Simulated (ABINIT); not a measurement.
## MnPd in ABINIT: the effect of functional

Crystal: MnPd.

```xyz
2
Lattice="2.8770 0.0000 0.0000 0.0000 2.8770 0.0000 0.0000 0.0000 3.5850" Properties=species:S:1:pos:R:3 pbc="T T T"
Pd    1.4385    1.4385    1.7925
Mn    0.0000    0.0000    0.0000
```

Alike in all runs:

| Property | Result |
| --- | --- |
| Program | ABINIT 10.8.3 (patched build) |
| Task | single point |
| Potentials or basis | JTH PAW PBE v2.0 |
| Cutoff | 844 eV |
| k mesh | 7 × 7 × 6 |
| Occupations | fermi-dirac, width 0.05 eV |
| Spin | collinear spin, ferromagnetic start |
| Starting moments | [0.0, 4.0] μB |

```csv
functional,pressure (GPa)
PBE,3.2
LDA,-9.6
PBEsol,-4.0
RPBE,?
BLYP,10.6
AM05,-4.2
revPBE,6.4
```

**Question.** What does the run with functional RPBE give?

**Answer.** Pressure 7.6 GPa.

Caveats: the PAW data sets were made with another functional, which shifts forces and pressure a little (some runs).

Time and hardware: 7 timed runs behind this (inputs of 2 atoms) needed 2 to 2.9 min of wall time each (median 2.1 min), on one thread of Intel Xeon 6975P-C (Granite Rapids). The hosts were shared with other jobs.
